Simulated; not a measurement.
## How much do the gradients of BaSeO4 depend on the method?

Cell: a measured structure from the Crystallography Open Database (COD), its atoms then relaxed with PBE in this cell.

```yaml
crystal:
  lattice:
    - [8.99300, 0.00000, 0.00000]
    - [0.00000, 5.67500, 0.00000]
    - [0.00000, 0.00000, 7.34900]
  atoms:
    - { symbol: Ba, position: [0.18127, 0.25000, 0.15915] }
    - { symbol: Ba, position: [0.31873, 0.75000, 0.65915] }
    - { symbol: Ba, position: [0.68127, 0.25000, 0.34085] }
    - { symbol: Ba, position: [0.81873, 0.75000, 0.84085] }
    - { symbol: Se, position: [0.06534, 0.25000, 0.68488] }
    - { symbol: Se, position: [0.43466, 0.75000, 0.18488] }
    - { symbol: Se, position: [0.56534, 0.25000, 0.81512] }
    - { symbol: Se, position: [0.93466, 0.75000, 0.31512] }
    - { symbol: O, position: [0.90001, 0.25000, 0.58703] }
    - { symbol: O, position: [0.59999, 0.75000, 0.08703] }
    - { symbol: O, position: [0.40001, 0.25000, 0.91297] }
    - { symbol: O, position: [0.09999, 0.75000, 0.41297] }
    - { symbol: O, position: [0.20596, 0.25000, 0.53844] }
    - { symbol: O, position: [0.29404, 0.75000, 0.03844] }
    - { symbol: O, position: [0.70596, 0.25000, 0.96156] }
    - { symbol: O, position: [0.79404, 0.75000, 0.46156] }
    - { symbol: O, position: [0.08085, 0.01275, 0.81823] }
    - { symbol: O, position: [0.41915, 0.98725, 0.31823] }
    - { symbol: O, position: [0.58085, 0.48725, 0.68177] }
    - { symbol: O, position: [0.91915, 0.51275, 0.18177] }
    - { symbol: O, position: [0.91915, 0.98725, 0.18177] }
    - { symbol: O, position: [0.58085, 0.01275, 0.68177] }
    - { symbol: O, position: [0.41915, 0.51275, 0.31823] }
    - { symbol: O, position: [0.08085, 0.48725, 0.81823] }
```

Sites (sets of like atoms) are named by element and the number of their first atom in this list.

First run. The numbers come from a DFT calculation (PBE, plane waves and PAW, scalar-relativistic, 420 eV cutoff, Γ-centred 3×4×3 k-points, Fermi–Dirac smearing 0.02 eV).

```tsv
site	atom	V_zz (10²¹ V/m²)	η
Ba	1	6.94	0.97
Se	5	-0.94	0.27
O9	9	16.89	0.01
O13	13	16.96	0.01
O17	17	16.30	0.02
```

Second run. The same atoms and settings, except that spin–orbit coupling is included (fully relativistic PAW files).

(1) What does the second run give?

## Answers

(1) 

```tsv
site	atom	V_zz	η	change of V_zz
Ba	1	6.96	0.97	+0.02
Se	5	-0.93	0.26	+0.01
O9	9	16.90	0.01	+0.01
O13	13	16.97	0.01	+0.01
O17	17	16.31	0.02	+0.01
```

No V_zz moves by more than 0.02. In per cent, |V_zz| changes by 0 on Ba, -1 on Se, 0 on O (all sites that start above 0.5).

Time and hardware: of two timed runs behind this (inputs of 24 atoms), the shorter took 3.4 min of wall time and the longer 11 min, on one thread of Arm Neoverse V2. Launch command: `dft run input.yaml --threads 1 --pin off --max-ram 3072MiB --backend cpu --events-out ev --progress --plain --runs-dir out`. The hosts were shared, and the program was a development build.
